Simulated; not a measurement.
# Ti₂O

**What was measured.** A cell as deposited of trigonal Ti2O (space group P-3m1), temperature not stated, from the Crystallography Open Database (2004), has a, c = 2.919, 4.713 Å and 11.60 Å³/atom.

The computed numbers are results of PBE, scalar-relativistic (collinear spin) in a plane-wave PAW code at 420 eV, Γ-centred 14×14×8 mesh, 0.05 eV Gaussian smearing; PAW files: the program's generated set soft_2.

```cif
data_structure
_symmetry_space_group_name_H-M 'P-3m1'
_symmetry_Int_Tables_number 164
_cell_length_a 2.9798
_cell_length_b 2.9798
_cell_length_c 4.8026
_cell_angle_alpha 90.000
_cell_angle_beta 90.000
_cell_angle_gamma 120.000
_cell_volume 36.93
loop_
_atom_site_label
_atom_site_type_symbol
_atom_site_symmetry_multiplicity
_atom_site_Wyckoff_symbol
_atom_site_fract_x
_atom_site_fract_y
_atom_site_fract_z
_atom_site_occupancy
Ti1 Ti 2 d 0.66667 0.33333 0.26604 1
O1 O 1 a 0.00000 0.00000 0.00000 1
```

The chain of runs began from a cell as deposited in COD, expanded in volume.

Magnetic state: non-magnetic, site spin moments none.

The cell above was scaled in volume, and shape and atoms were relaxed at each volume within its symmetry. Energies are counted from the cell above.

Cell and atoms are those of this level's equilibrium.

| V (Å³/atom) | ΔE (meV/atom) | P from the stress (GPa) |
| --- | --- | --- |
| 11.817 | 12.03 | 8.09 |
| 12.064 | 2.92 | 3.83 |
| 12.310 | 0.00 | 0.01 |
| 12.556 | 2.68 | -3.44 |
| 12.802 | 10.39 | -6.54 |

Task: Do the energies and the pressures agree? Compare −ΔE/ΔV between neighbouring points (1 meV/Å³ = 0.1602 GPa) with the mean of their pressures.

Result: 
| interval (Å³/atom) | −ΔE/ΔV (GPa) | mean P (GPa) |
| --- | --- | --- |
| 11.82 to 12.06 | 5.9 | 6.0 |
| 12.06 to 12.31 | 1.9 | 1.9 |
| 12.31 to 12.56 | -1.7 | -1.7 |
| 12.56 to 12.80 | -5.0 | -5.0 |
They differ by 0.03 GPa at most.

Task: What do the two routes give for V0, B0 and B0′?

Result: A third-order Birch–Murnaghan fit of the energies: V0 = 12.31 Å³/atom, B0 = 182 GPa, B0′ = 4.2. A polynomial of P in ln V, with B = −dP/d ln V at P = 0: V0 = 12.31 Å³/atom, B0 = 181 GPa, B0′ = 4.3.

B0·V0 = 181.6 GPa × 12.31 Å³ = 13.95 eV/atom sets the scale: near the minimum ΔE ≈ ½ B0 V0 x², with x = V/V0 − 1, and a pressure of 1.8 GPa squeezes the volume by about 1 %. At the ends of the curve: x = −4.0 % predicts 11.2 meV/atom and the run gives 12.0; x = +4.0 % predicts 11.1 meV/atom and the run gives 10.4. The curve is steeper than the parabola on the compressed side and flatter on the expanded side: the bulk modulus rises with pressure.

**Against experiment.** PBE gives 2.980, 4.803 Å and 12.31 Å³/atom, +6.2 % in volume (+2.0 % in length) from the database's cell. PBE usually overestimates volumes, but by less than this. The database's entry may also be off. The run is a metal.

Time and hardware: 5 of the runs behind this (inputs of 3 atoms) needed 25 to 38 s of wall time each (median 27 s), on 2 threads of Arm Neoverse V2. Launch command: `dft run input.yaml --threads 2 --pin off --max-ram 2662MiB --backend cpu --events-out ev --progress --plain --runs-dir out`. The hosts were shared, so the times are rough. The program was a development build.
